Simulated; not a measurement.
# TaCuN2: opening a crack plane

TaCuN2, R-3m, a = 3.122 Å, c = 17.343 Å. The structure is a COD entry; whether it is the stable form wasn't checked. The program: PBEsol, PAW, 420 eV, Γ-centred 12×12×2 mesh on 12 atoms, Gaussian smearing 0.03 eV; no spin polarisation. One cut on (001) per cell of 12 atoms is opened rigidly by x, between planes of Cu and N that stand 1.83 Å apart; y is the energy per area (8.439 Å², 1 eV/Å² = 16.02 J/m²).

```tsv
x (Å)	y (J/m²)
0.00	0.000
0.25	?
0.50	1.464
0.75	2.345
1.00	3.058
1.50	3.932
2.00	4.323
3.00	4.558
4.50	4.627
6.00	4.654
```

Fit the universal binding curve y = W[1 − (1 + x/l) e^(−x/l)] to the other rows, give the peak stress, and predict the missing value.

Least squares gives W = 4.62 J/m² and l = 0.441 Å. The stress dy/dx peaks at x = l with W/(e l) = 38.5 GPa, for rigid faces. At x = 0.25: x/l = 0.567, y = 0.513 J/m². The run gave 0.536 J/m², so the fit is 0.023 J/m² too low, within twice the rms miss on the fitted rows (0.018 J/m²).

Spin–orbit coupling is left out, which can shift energies with elements as heavy as these.

Cost: 12 runs of about 14 core-minutes in all, on Arm Neoverse V1 (shared hosts).